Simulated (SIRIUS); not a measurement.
Crystal: TaS2.

```
CELL_PARAMETERS angstrom
1.66881 0.96349 6.32841
-1.66881 0.96349 6.32841
0.00000 -1.92698 6.32841
ATOMIC_POSITIONS crystal
Ta 0.16675 0.16675 0.16675
S 0.41845 0.41845 0.41845
S 0.58181 0.58181 0.58181
```

Measurements of this composition are mostly on another form, of space group No. 194.

```yaml
Program: SIRIUS 7.10.0
Task: single point
Functional: PBE
Potentials_or_basis: PseudoDojo 0.4.1 PBE standard (scalar relativistic)
Cutoff: 807 eV
Density_cutoff: 3227 eV
k_mesh: 9 × 9 × 9
Occupations: fermi-dirac, width 0.05 eV
Spin: no spin polarisation
```

On this cell: pressure 1.3 GPa; largest force 0.178 eV/Å; band gap on the k mesh none (metal or under the smearing width).

The same run follows on a disturbed copy (atoms moved at random, drawn with an rms of 0.05 Å):

```xyz
3
Lattice="1.6688 0.9635 6.3284 -1.6688 0.9635 6.3284 0.0000 -1.9270 6.3284" Properties=species:S:1:pos:R:3 pbc="T T T"
Ta   -0.0055   -0.0078    3.1638
S     0.0318    0.0245    7.9548
S     0.0161   -0.0425   11.0409
```

Problem. What does the disturbed cell give?

Solution. The energy (extrapolated to zero smearing) moves by +5.7 meV/atom; pressure 2.1 GPa; largest force 0.508 eV/Å; band gap on the k mesh none (metal or under the smearing width).

Forces on the atoms (eV/Å):
```
Ta   0.422 -0.036  0.103
S   -0.274 -0.188 -0.385
S   -0.148  0.223  0.282
```

Stress tensor (GPa, compression positive):
```
1.20 0.40 0.50
0.40 1.29 1.61
0.50 1.61 3.67
```

Run times: of two timed runs behind this (PBE single point; inputs of 3 atoms), the shorter took 5.8 min of wall time and the longer 20 min, on one thread of Arm Neoverse V1 or Arm Neoverse V2. The hosts were shared with other jobs, which can slow a run.
